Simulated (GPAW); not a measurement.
# TiAu: relaxation of cell and atoms with PBEsol+D3

The system is TiAu.

```
Au Ti
1.0
     3.32226    0.00000    0.00000
     0.00000    3.32226    0.00000
     0.00000    0.00000    6.10292
Au Ti
2 2
Direct
  0.50000 0.00000 0.63966
  0.00000 0.50000 0.36034
  0.50000 0.00000 0.13550
  0.00000 0.50000 0.86450
```

Measurements of this composition are mostly on another form, of space group No. 51.

| Quantity | Value |
| --- | --- |
| Program | GPAW 26.7.0 |
| Task | relaxation of cell and atoms |
| Functional | PBEsol |
| Dispersion | D3 |
| Potentials or basis | PAW data sets generated in the run's folder for this functional |
| Cutoff | 600 eV |
| Basis | pw |
| k mesh | 6 × 6 × 3 |
| Occupations | fermi-dirac, width 0.05 eV |
| Spin | no spin polarisation |
| Maxiter | 150 |
| Optimizer | BFGS |
| Fmax | 0.02 eV/Å |
| Max steps | 60 |
| Convergence | density=1e-05 forces=0.0001 |

```
Relaxed volume                         : 16.00 Å³/atom
Relaxed cell                           : a = 3.268 Å, b = 3.268 Å, c = 5.994 Å, α = 90.00°, β = 90.00°, γ = 90.00°
Space group after relaxing (to 0.05 Å) : P4/nmm (No. 129)
Energy gained by relaxing              : 18.6 meV/atom
Ionic steps                            : 6
Pressure after relaxing                : 0.0 GPa
Band gap on the k mesh                 : none (metal or under the smearing width)
Dispersion energy per atom             : -0.561 eV
```

Forces in eV/Å, atoms in the order of the input:
```
Au   0.000  0.000  0.002
Au   0.000  0.000 -0.002
Ti   0.000  0.000 -0.003
Ti   0.000  0.000  0.003
```

Step by step:
| step | energy change (eV) | largest force (eV/Å) | pressure (GPa) | volume (Å³) |
| --- | --- | --- | --- | --- |
| 1 | 0.0000 | 0.1029 | -7.43 | 67.36 |
| 2 | -0.0230 | 0.1052 | -6.33 | 66.80 |
| 3 | -0.0729 | 0.0876 | 0.63 | 63.79 |
| 4 | -0.0741 | 0.0672 | 0.02 | 64.01 |
| 5 | -0.0742 | 0.0443 | -0.05 | 64.03 |
| 6 | -0.0742 | 0.0025 | -0.03 | 64.01 |

Final structure:
```yaml
crystal:
  lattice:
    - [3.26796, 0.00000, 0.00000]
    - [0.00000, 3.26796, 0.00000]
    - [0.00000, 0.00000, 5.99405]
  atoms:
    - { symbol: Au, position: [0.50000, 0.00000, 0.64039] }
    - { symbol: Au, position: [0.00000, 0.50000, 0.35961] }
    - { symbol: Ti, position: [0.50000, 0.00000, 0.13297] }
    - { symbol: Ti, position: [0.00000, 0.50000, 0.86703] }
```

Levels at points of the mesh, in eV from the Fermi level:
```
           k point  band 19  band 20  band 21  band 22  band 23  band 24  band 25  band 26  band 27  band 28
(0.00, 0.00, 0.00)    -4.11    -3.82    -2.20    -1.03     0.56     0.56     1.38     1.54     2.30     2.37
(0.50, 0.00, 0.00)    -2.82    -2.82    -0.95    -0.95     0.25     0.25     0.61     0.61     1.76     1.76
(0.50, 0.50, 0.00)    -2.15    -2.15    -1.35    -1.35    -0.21    -0.21     1.80     1.80     2.08     2.08
```

Wall time 2.6 min on 1 thread of Arm Neoverse V2, with other jobs on the host, peak memory 0.29 GiB.

Caveat: with these Cu and Au data sets, volumes or pressures lay over 1.5 % or 2 GPa off other programs in two to four cells of ten; the real-space grid changes only in steps as the cell moves; pairwise dispersion overbinds metals, which lowers pressure and volume. The run has no spin-orbit coupling, so splittings on Au are missing.
